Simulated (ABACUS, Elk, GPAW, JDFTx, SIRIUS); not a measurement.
Equation of state of SrCl2 under PBEsol

```
CELL_PARAMETERS angstrom
0.00000 3.48835 3.48835
3.48835 0.00000 3.48835
3.48835 3.48835 0.00000
ATOMIC_POSITIONS crystal
Sr 0.00000 0.00000 0.00000
Cl 0.75000 0.75000 0.75000
Cl 0.25000 0.25000 0.25000
```

The cell was scaled at fixed shape and fractions and run with SIRIUS, all-electron FP-LAPW, apw+lo standard; PBEsol, k mesh 7 × 7 × 7 on the cell of 3 atoms, fermi-dirac occupations of 0.05 eV, no spin polarisation, no spin-orbit coupling. Energies are those that the program minimises, any entropy of the smearing included.

```tsv
V (Å³/atom)	energy over the lowest row (meV/atom)
26.6009	3.259
27.1669	0.078
27.7329	0.000
28.2989	?
28.8648	7.281
29.4308	14.328
29.9968	23.090
```

Q: Fit the third-order Birch-Murnaghan form, give V0, B0 and B′, and predict the energy left open.

A: With y = (V0/V)^(2/3), E = E0 + (9 V0 B0/16) [(y - 1)³ B′ + (y - 1)² (6 - 4y)]. Least squares through the rows shown give V0 = 27.4773 Å³/atom, E0 = -0.322 meV, B0 = 38.48 GPa (1 eV/Å³ = 160.218 GPa) and B′ = 4.79, with a largest miss of 0.048 meV. At V = 28.2989 the form with these constants gives 2.465 meV; the run gave 2.390 meV an atom. Other set-ups at this level, from all their volumes (Å³/atom, GPa): ABACUS, PseudoDojo NC SR 0.4.1 PBEsol standard, plane waves: V0 27.456, B0 38.13; Elk, all-electron APW+lo, large basis: V0 27.471, B0 38.08; GPAW, PAW data sets generated for this functional: V0 27.602, B0 38.23; JDFTx, PseudoDojo-SR-PBEsol-0.4.1-standard with smoothed tails: V0 27.456, B0 38.13.

Wall time of the runs with 3 atoms in the input: PBEsol equation of state in GPAW, 3 min on one thread. The hosts were shared with other jobs.
